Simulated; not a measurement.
Input of a run:

File input.yaml:

```yaml
crystal:
  lattice:
    - [3.044, 0.0, 0.0]
    - [0.0, 3.044, 0.0]
    - [0.0, 0.0, 3.044]
  atoms:
    - { symbol: Rh, position: [0.5, 0.5, 0.5], spin: 0.6 }
    - { symbol: Mn, position: [0.0, 0.0, 0.0], spin: 4.0 }
hamiltonian:
  xc: revpbe
  pseudopotentials: { kind: paw }
  dispersion: d4
magnetization:
  spin_polarized: true
kpoints:
  mp_grid: { grid: [9, 9, 9] }
scf:
  occupations: { method: fermi_dirac, width: 0.05 }
output:
  forces: true
  stress: true
  eigenvalues: true
  write_density: true
  write_potential: true
  elf: true
  volumetric_format: npy
relax:
  f_tol: 0.01
  max_steps: 40
  cell: { stress_tol: 0.05 }
```

Potentials or basis: built-in PAW.

Run with:

```sh
$ dft run input.yaml --threads 2 --pin off --max-ram 5632MiB --backend cpu --events-out ev --progress --plain --runs-dir out
```

Task: What does it give for the absolute moment?

Result: 4.12 μB per cell.

Task: Predict the relaxed cell.

Result: a = 2.997 Å, b = 2.997 Å, c = 2.997 Å, α = 90.00°, β = 90.00°, γ = 90.00°.

Final structure:
```
CELL_PARAMETERS angstrom
2.99740 0.00000 0.00000
0.00000 2.99740 0.00000
0.00000 0.00000 2.99740
ATOMIC_POSITIONS crystal
Rh 0.50000 0.50000 0.50000
Mn 0.00000 0.00000 0.00000
```

Run time: the revPBE+D4 cell relaxation behind this (2 atoms in its input) took 27 s on 2 threads of Intel Xeon at 2.5 GHz (Skylake/Cascade Lake), with a peak memory of 0.37 GiB. The host was shared with other jobs. The program was a development build.
